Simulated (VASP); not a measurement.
# MgSi (P4/mmm) in VASP: further runs

The runs below take MgSi through single point, with PBE, PBEsol.

Program: VASP 6.6.1. These are calculated values, not measurements. Logs are shortened: lines on timing, memory, paths and dates and some standing lists are left out, and cuts for length are marked.

### Step 1. The structure

It takes space group P4/mmm (No. 123, tetragonal). Conventional cell: a = 2.908 Å, b = 2.908 Å, c = 4.103 Å, α = 90.00°, β = 90.00°, γ = 90.00°. Around Si (site symmetry 4/mmm) lie 8 Mg at 2.90 Å and 4 Si at 2.91 Å. Mg (site symmetry 4/mmm) has 8 Si at 2.90 Å and 4 Mg at 2.91 Å as nearest neighbours.

The cell comes from a database or a generator and needn't be the stable form of this composition.

### Step 2. Single point, PBE

File INCAR:

```
PREC = Accurate ; ENCUT = 520
EDIFF = 1E-7 ; ISMEAR = -1
SIGMA = 0.05 ; LREAL = F
LASPH = T ; NELM = 60
ALGO = Normal ; ISIF = 2
LWAVE = F ; LCHARG = T
GGA = PE ; LELF = T
LVHAR = T ; NBANDS = 10
```

File KPOINTS:

```
Automatic mesh
0
Gamma
  9 9 7
```

File POSCAR:

```
MgSi
1.0
    2.9083940000      0.0000000000      0.0000000000
    0.0000000000      2.9083940000      0.0000000000
    0.0000000000      0.0000000000      4.1034270000
Si Mg
1 1
Direct
    0.5000000000      0.5000000000      0.5000000000
    0.0000000000      0.0000000000      0.0000000000
```

Potentials or basis: VASP PAW PBE potentials, release 64 (Si, Mg).

Run with:

```bash
cat potpaw_PBE.64/Si/POTCAR potpaw_PBE.64/Mg/POTCAR > POTCAR
mpirun -np 1 vasp_std > vasp.out
```

OUTCAR:

```text
PREC = Accurate
   ENCUT = 520
   EDIFF = 1E-7
   ISMEAR = -1
   LREAL = F
   LASPH = T
   NELM = 60
   ISIF = 2
   GGA = PE

 ion  position               nearest neighbor table
   1  0.500  0.500  0.500-   2 2.90   2 2.90   2 2.90   2 2.90   2 2.90   2 2.90   2 2.90   2 2.90

   2  0.000  0.000  0.000-   1 2.90   1 2.90   1 2.90   1 2.90   1 2.90   1 2.90   1 2.90   1 2.90

  LATTYP: Found a simple tetragonal cell.
 ALAT       =     2.9083940000
 C/A-ratio  =     1.4108910278

  Lattice vectors:

 A1 = (   2.9083940000,   0.0000000000,   0.0000000000)
 A2 = (   0.0000000000,   2.9083940000,   0.0000000000)
 A3 = (   0.0000000000,   0.0000000000,   4.1034270000)

Analysis of symmetry for initial positions (statically):
=====================================================================
 Subroutine PRICEL returns:
 Original cell was already a primitive cell.

 Routine SETGRP: Setting up the symmetry group for a
 simple tetragonal supercell.

 Subroutine GETGRP returns: Found 16 space group operations
 (whereof 16 operations were pure point group operations)
 out of a pool of 16 trial point group operations.

The static configuration has the point symmetry D_4h.

Analysis of symmetry for dynamics (positions and initial velocities):
=====================================================================
 Subroutine PRICEL returns:
 Original cell was already a primitive cell.

 Routine SETGRP: Setting up the symmetry group for a
 simple tetragonal supercell.

 Subroutine GETGRP returns: Found 16 space group operations
 (whereof 16 operations were pure point group operations)
 out of a pool of 16 trial point group operations.

The dynamic configuration has the point symmetry D_4h.

 Subroutine INISYM returns: Found 16 space group operations
 (whereof 16 operations are pure point group operations),
 and found     1 'primitive' translations

----------------------------------------------------------------------------------------

                                     Primitive cell

  volume of cell :      34.7099

  direct lattice vectors                    reciprocal lattice vectors
     2.908394000  0.000000000  0.000000000     0.343832369  0.000000000  0.000000000
     0.000000000  2.908394000  0.000000000     0.000000000  0.343832369  0.000000000
     0.000000000  0.000000000  4.103427000     0.000000000  0.000000000  0.243698743

  length of vectors
     2.908394000  2.908394000  4.103427000     0.343832369  0.343832369  0.243698743

  position of ions in fractional coordinates (direct lattice)
     0.500000000  0.500000000  0.500000000
     0.000000000  0.000000000  0.000000000

  ion indices of the primitive-cell ions
   primitive index   ion index
                 1           1
                 2           2

----------------------------------------------------------------------------------------

 KPOINTS: Automatic mesh

Automatic generation of k-mesh.
 Grid dimensions read from file:
 generate k-points for:    9    9    7

 Generating k-lattice:

  Cartesian coordinates                     Fractional coordinates (reciprocal lattice)
     0.038203597  0.000000000  0.000000000     0.111111111  0.000000000  0.000000000
     0.000000000  0.038203597  0.000000000     0.000000000  0.111111111  0.000000000
     0.000000000  0.000000000  0.034814106     0.000000000  0.000000000  0.142857143

  Length of vectors
     0.038203597  0.038203597  0.034814106

  Shift w.r.t. Gamma in fractional coordinates (k-lattice)
     0.000000000  0.000000000  0.000000000

 Subroutine IBZKPT returns following result:
 ===========================================

 Found     60 irreducible k-points:

 Following reciprocal coordinates:
            Coordinates               Weight
  0.000000  0.000000  0.000000      1.000000
  0.111111  0.000000  0.000000      4.000000
  0.222222  0.000000  0.000000      4.000000
  0.333333  0.000000  0.000000      4.000000
  0.444444  0.000000  0.000000      4.000000
  0.111111  0.111111  0.000000      4.000000
[... 16 lines left out ...]
  0.333333  0.111111  0.142857     16.000000
  0.444444  0.111111  0.142857     16.000000
 [... further k-points ...]
   k-points           NKPTS =     60   k-points in BZ     NKDIM =     60   number of bands    NBANDS=     10
   number of dos      NEDOS =    301   number of ions     NIONS =      2
   total plane-waves  NPLWV =  18432
   dimension x,y,z NGX =    24 NGY =   24 NGZ =   32
   dimension x,y,z NGXF=    48 NGYF=   48 NGZF=   64
   ions per type =               1   1
   NGX,Y,Z   is equivalent  to a cutoff of  13.72, 13.72, 12.96 a.u.
   NGXF,Y,Z  is equivalent  to a cutoff of  27.44, 27.44, 25.93 a.u.
 SYSTEM =  unknown system
   PREC   = accura    normal or accurate (medium, high low for compatibility)
   ISTART =      0    job   : 0-new  1-cont  2-samecut
   ICHARG =      2    charge: 1-file 2-atom 10-const
   ISPIN  =      1    spin polarized calculation?
   LNONCOLLINEAR =      F non collinear calculations
   LSORBIT =      F    spin-orbit coupling
   LASPH  =      T    aspherical Exc in radial PAW
   ENCUT  =  520.0 eV  38.22 Ry    6.18 a.u.   5.41  5.41  7.63*2*pi/ulx,y,z
   NELM   =     60;   NELMIN=  2; NELMDL= -5     # of ELM steps
   EDIFF  = 0.1E-06   stopping-criterion for ELM
   LREAL  =      F    real-space projection
   EDIFFG = 0.1E-05   stopping-criterion for IOM
   NSW    =      0    number of steps for IOM
   IBRION =     -1    ionic relax: 0-MD 1-quasi-New 2-CG
   NFREE  =      0    steps in history (QN), initial steepest desc. (CG)
   ISIF   =      2    stress and relaxation
   ISYM   =      2    0-nonsym 1-usesym 2-fastsym
   POTIM  = 0.5000    time-step for ionic-motion
   TEBEG  =    0.0;   TEEND  =   0.0 temperature during run
   PSTRESS=    0.0 pullay stress
   NELECT =       6.0000    total number of electrons
   NUPDOWN=      -1.0000    fix difference up-down
   EMIN   =  10.00;   EMAX   =-10.00  energy-range for DOS
   EFERMI =   0.00;   METHOD = LEGACY
   ISMEAR =    -1;   SIGMA  =   0.05  broadening in eV -4-tet -1-fermi 0-gaus
   EFERMI_NEDOS =   21; number of points for ismear=-14 and -15
   IALGO  =     38    algorithm
   IMIX   =      4    mixing-type and parameters
     AMIX     =   0.40;   BMIX     =  1.00
     AMIX_MAG =   1.60;   BMIX_MAG =  1.00
  volume/ion in A,a.u.               =      17.35       117.12
  Fermi-wavevector in a.u.,A,eV,Ry     =   0.911957  1.723348 11.315488  0.831665
  Thomas-Fermi vector in A             =   2.036296
   LORBIT       =      0    0 simple, 1 ext, 2 COOP (PROOUT), +10 PAW based schemes
   GGA     = PE    functional components
   LHFCALC =     F    Hartree Fock is set to
   AEXX    =    0.0000 exact exchange contribution
   IVDW    =     0    specifies the selected vdW correction
   LEPSILON=     F    determine dielectric tensor
   LRPA    =     F    only Hartree local field effects (RPA)
 non-spin polarized calculation
  energy-cutoff  :      520.00
  volume of cell :       34.71
 maximum number of plane-waves:       950
 NGX is ok and might be reduce to    24
   NGX = 11   NGY = 11   NGZ = 15

 number of electron       6.0000000 magnetization

 Free energy of the ion-electron system (eV)
  ---------------------------------------------------
  ext. energy  EPLUGINS =         0.00000000
  ---------------------------------------------------
  free energy    TOTEN  =        -6.70431514 eV

  energy without entropy =       -6.69710872  energy(sigma->0) =       -6.70071193

 E-fermi :   6.0259     XC(G=0):  -9.9029

 val. band max:        6.0079285946   @ k =   0.4444   0.1111   0.0000
 cond. band min:       6.0263787894   @ k =   0.2222   0.0000   0.0000
 fundamental gap:      0.0184501948
 Fermi energy:         6.0259417183

 k-point     1 :       0.0000    0.0000    0.0000
  band No.  band energies     occupation
      1      -5.1046      2.00000
      2       3.3125      2.00000
      3       5.1666      2.00000
      4      10.5085      0.00000
      5      10.5085      0.00000
      6      11.5787      0.00000
      7      14.4998      0.00000
      8      18.6204      0.00000
      9      18.6204      0.00000
     10      19.0624      0.00000

 k-point     2 :       0.1111    0.0000    0.0000
  band No.  band energies     occupation
      1      -4.8968      2.00000
      2       3.4958      2.00000
      3       5.3771      2.00000
      4       8.0760      0.00000
      5      10.6718      0.00000
      6      12.8703      0.00000
      7      15.9417      0.00000
      8      16.2731      0.00000
      9      17.6507      0.00000
     10      18.8184      0.00000

 k-point     3 :       0.2222    0.0000    0.0000
  band No.  band energies     occupation
      1      -4.2797      2.00000
      2       4.0368      2.00000
      3       5.2063      2.00000
      4       6.0264      0.99563
      5      11.1469      0.00000
      6      13.4737      0.00000
      7      13.7013      0.00000
      8      14.9176      0.00000
      9      19.4032      0.00000
     10      19.7234      0.00000

 k-point     4 :       0.3333    0.0000    0.0000
  band No.  band energies     occupation
      1      -3.2829      2.00000
      2       2.6828      2.00000
      3       4.8897      2.00000
      4       7.0298      0.00000
      5      11.0603      0.00000
      6      11.8642      0.00000
      7      12.6052      0.00000
      8      14.8045      0.00000
      9      18.3390      0.00000
     10      20.2488      0.00000

 k-point     5 :       0.4444    0.0000    0.0000
  band No.  band energies     occupation
      1      -2.0756      2.00000
      2       0.6984      2.00000
      3       5.8186      1.96885
      4       8.2892      0.00000
      5       9.3425      0.00000
      6      10.7049      0.00000
      7      12.5597      0.00000
      8      15.9749      0.00000
      9      16.9440      0.00000
     10      18.5639      0.00000

 k-point     6 :       0.1111    0.1111    0.0000
  band No.  band energies     occupation
      1      -4.6893      2.00000
      2       3.6794      2.00000
      3       5.5865      1.99970
      4       7.8767      0.00000
      5       8.7911      0.00000
      6      14.7551      0.00000
      7      16.2804      0.00000
      8      16.6402      0.00000
      9      16.6869      0.00000
     10      17.1364      0.00000
[... 183 lines left out ...]
 k-point    21 :       0.1111    0.1111    0.1429
  band No.  band energies     occupation
      1      -4.5518      2.00000
      2       2.3085      2.00000
      3       7.2907      0.00000
      4       7.9900      0.00000
      5       8.9051      0.00000
      6      14.3655      0.00000
      7      15.4081      0.00000
      8      15.5603      0.00000
      9      16.9027      0.00000
     10      18.9123      0.00000

 k-point    22 :       0.2222    0.1111    0.1429
  band No.  band energies     occupation
      1      -3.9376      2.00000
      2       2.8886      2.00000
      3       5.5029      1.99994
      4       7.8811      0.00000
      5       9.0807      0.00000
      6      12.2691      0.00000
      7      15.2946      0.00000
      8      16.5084      0.00000
      9      17.0919      0.00000
     10      18.2904      0.00000

 k-point    23 :       0.3333    0.1111    0.1429
  band No.  band energies     occupation
      1      -2.9456      2.00000
      2       2.9973      2.00000
      3       3.8130      2.00000
      4       8.7663      0.00000
      5       9.8630      0.00000
      6       9.9377      0.00000
      7      14.3584      0.00000
      8      15.8751      0.00000
      9      16.7610      0.00000
     10      17.6665      0.00000

 k-point    24 :       0.4444    0.1111    0.1429
  band No.  band energies     occupation
      1      -1.7455      2.00000
      2       1.0254      2.00000
      3       4.8673      2.00000
      4       7.9751      0.00000
      5       9.9847      0.00000
      6      10.7664      0.00000
      7      12.7039      0.00000
      8      14.3916      0.00000
      9      17.4456      0.00000
     10      18.5561      0.00000

 [... further k-points ...]
[... 5 lines left out ...]
  --------------------------------------------------------------------------------------
  -------------------------------------------------------------------------------------
  Total        0.4493171      0.4493171     -0.9644521      0.0000000      0.0000000     -0.0000000
  in kB       20.7400760     20.7400760    -44.5182485      0.0000000      0.0000000     -0.0000000
  external PRESSURE =      -1.0126989 kB  Pullay stress =       0.0000000 kB

 VOLUME and BASIS-vectors are now :
 -----------------------------------------------------------------------------
  energy-cutoff  :      520.00
  volume of cell :       34.71
      direct lattice vectors                 reciprocal lattice vectors
     2.908394000  0.000000000  0.000000000     0.343832369  0.000000000  0.000000000
     0.000000000  2.908394000  0.000000000     0.000000000  0.343832369  0.000000000
     0.000000000  0.000000000  4.103427000     0.000000000  0.000000000  0.243698743

 POSITION                                       TOTAL-FORCE (eV/Angst)
 -----------------------------------------------------------------------------------
      1.45420      1.45420      2.05171         0.000000      0.000000      0.000000
      0.00000      0.00000      0.00000         0.000000      0.000000      0.000000
 -----------------------------------------------------------------------------------
    total drift:                               -0.000000     -0.000000     -0.000000

  FREE ENERGIE OF THE ION-ELECTRON SYSTEM (eV)
  ---------------------------------------------------
  free  energy   TOTEN  =        -6.7043151372 eV

  energy  without entropy=       -6.6971087242  energy(sigma->0) =       -6.70071193
```

It took 16 s on 1 thread of Intel Xeon Platinum 8488C (Sapphire Rapids), shared host; peak memory 0.16 GiB.

What came out:

```
Free energy            : -6.7043 eV
Pressure               : -0.1 GPa
Band gap on the k mesh : none (metal or under the smearing width)
```

(Continued in part 2 of 3.)
